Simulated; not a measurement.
Crystal: CsHgBr3.

```
Hg Cs Br
1.0
     5.77000    0.00000    0.00000
     0.00000    5.77000    0.00000
     0.00000    0.00000    5.77000
Hg Cs Br
1 1 3
Direct
  0.50000 0.50000 0.50000
  0.00000 0.00000 0.00000
  0.50000 0.50000 0.00000
  0.50000 0.00000 0.50000
  0.00000 0.50000 0.50000
```

- Program: an electronic-structure code
- Task: single point
- Functional: PBE
- Potentials or basis: built-in PAW
- Cutoff: 420 eV (not typed: the program's choice for these potentials)
- k mesh: 5 × 5 × 5
- Occupations: fermi-dirac, width 0.05 eV
- Spin: no spin polarisation

On this cell: pressure -1.0 GPa; largest force zero by symmetry; band gap on the k mesh none (metal or under the smearing width).

The same run follows on a disturbed copy (atoms moved at random, drawn with an rms of 0.05 Å):

```
CELL_PARAMETERS angstrom
5.77000 0.00000 0.00000
0.00000 5.77000 0.00000
0.00000 0.00000 5.77000
ATOMIC_POSITIONS crystal
Hg 0.50199 0.50825 0.50803
Cs 0.00584 0.01086 0.00091
Br 0.50327 0.49605 0.00355
Br 0.49641 0.00012 0.50043
Br 0.99050 0.49523 0.50430
```

What does the disturbed cell give?

The energy (extrapolated to zero smearing) moves by +1.1 meV/atom; pressure -0.9 GPa; largest force 0.149 eV/Å; band gap on the k mesh none (metal or under the smearing width).

Forces on the atoms (eV/Å):
```
Hg  -0.066 -0.009 -0.013
Cs  -0.010 -0.015  0.006
Br  -0.042  0.001  0.019
Br  -0.031  0.021 -0.002
Br   0.149  0.002 -0.009
```

Time and hardware: of two timed runs behind this (PBE single point; inputs of 5 atoms), the shorter took 1.6 s of wall time and the longer 13 s, on 2 threads of Arm Neoverse V2. Launch command: `dft run input.yaml --threads 2 --pin off --max-ram 5120MiB --backend cpu --events-out ev --progress --plain --runs-dir out`. The hosts were shared, so the times are rough. The program was a development build.
